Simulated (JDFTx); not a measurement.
Runs of JDFTx 1.7.0 (patched build) on PbO (Litharge). The structure is tetragonal, space group P4/nmm (No. 129). The conventional cell has a = 3.990 Å, b = 3.990 Å, c = 5.010 Å, α = 90.00°, β = 90.00°, γ = 90.00°. Pb (site symmetry 4mm) has 4 O at 2.33 Å as nearest neighbours. O (site symmetry -4m2) has 4 Pb at 2.33 Å as nearest neighbours. 

```csv
task,level,potentials or basis,k mesh,cutoff (eV),smearing,band ratio of the Davidson solver,max SCF steps,SCF threshold on the energy,solver of the electrons,further solve for the empty bands,mesh quality,gap on the mesh (eV),pressure (GPa),largest force (eV/Å)
single point,PBEsol,PseudoDojo-SR-PBEsol-0.4.1-standard,5 × 5 × 4,1143,fermi-dirac 0.05 eV,-,100,1e-09 Ha,scf,yes,coarse,1.56,(b),(a)
single point,LDA,PseudoDojo-SR-LDA-0.4.1-standard,5 × 5 × 4,1143,fermi-dirac 0.05 eV,-,100,1e-09 Ha,scf,yes,coarse,1.59,-3.3,0.55
single point,PBEsol,PseudoDojo-SR-PBEsol-0.4.1-standard with smoothed tails,7 × 7 × 6,1143,fermi-dirac 0.05 eV,-,100,1e-09 Ha,scf,yes,not flagged,1.35,-0.3,0.24
single point,r2SCAN,SG15-PBE-1.2 with smoothed tails,3 × 3 × 2,1361,fermi-dirac 0.05 eV,-,100,1e-09 Ha,scf,yes,coarse,2.27,-0.6,0.36
single point,LDA,PseudoDojo-SR-LDA-0.4.1-standard with smoothed tails,7 × 7 × 6,1143,gaussian 0.05 eV,-,100,1e-09 Ha,scf,yes,not flagged,(c),-3.3,0.55
```

Alike in all rows: no spin polarisation; cell as given.

Question: Estimate the missing entries.

Answer: (a) 0.25; (b) -0.4; (c) 1.38.

Caveats: some runs use coarse meshes; spin-orbit coupling is left out, which as a rule narrows the gap of such compounds by several tenths of an eV; an odd mesh through Γ misses points on the zone boundary, where band edges often lie; meta-GGA forces are noisy on this grid (some runs); the potentials were made for another functional, which shifts forces and pressure (some runs).

A k mesh can miss the band edges, and the runs leave out spin-orbit coupling on Pb.

Not every run made on this cell is shown here.

Wall times with 4 atoms in the input: LDA single point (2 runs), 2.4 to 5 min each; PBEsol single point (2 runs), 2.9 to 6.4 min each; r2SCAN single point, 6.6 min. They ran on one thread of various AMD EPYC, Arm Neoverse and Intel Xeon processors. Launch command: `jdftx -c 1 -i PbO.in -o PbO.out`. This isn't a like-for-like benchmark. The hosts were shared with other jobs, which can slow a run.
